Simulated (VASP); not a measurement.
BAs: single point with PBEsol

The system is BAs.

```
B As
1.0
     2.38389   -2.38389    0.00000
     2.38389    0.00000   -2.38389
     4.76779    4.76779    4.76779
B As
3 3
Cartesian
  2.3839 -2.3839 0.0000
  4.7678 2.3839 2.3839
  4.7678 0.0000 0.0000
  3.5758 -1.1919 -1.1919
  5.9597 1.1919 3.5758
  3.5758 1.1919 1.1919
```

The cell isn't the ideal one: the relaxed cell repeated 3 times.

```json
{"Program": "VASP 6.6.1", "Task": "single point", "Functional": "PBEsol", "Potentials or basis": "VASP PAW PBE potentials, release 64 (B, As)", "Cutoff": "520 eV", "k mesh": "9 × 9 × 4", "Occupations": "gaussian, width 0.05 eV", "Spin": "no spin polarisation", "Dipole correction": "no", "Further INCAR settings": "ALGO = Normal; EDIFF = 1e-06; NBANDS = 21"}
```

```json
{"Pressure": "0.9 GPa", "Band gap on the k mesh": "1.19 eV"}
```

Levels at points of the mesh, in eV from the valence-band top:
```csv
k point,band 10,band 11,band 12,band 13,band 14,band 15
"(0.00, 0.00, 0.00)",0.00,0.00,0.00,2.86,2.86,3.25
"(0.00, 0.00, 0.50)",-0.69,-0.69,-0.69,2.69,3.29,3.29
```

Wall time 62 s on 1 thread of Intel(R) Xeon(R) Platinum 8375C CPU @ 2.90GHz (Ice Lake) (shared host), peak memory 0.24 GiB.

Caveat: the PAW data sets were made with another functional, which shifts forces and pressure a little; an odd mesh through Γ misses points on the zone boundary, where band edges often lie.
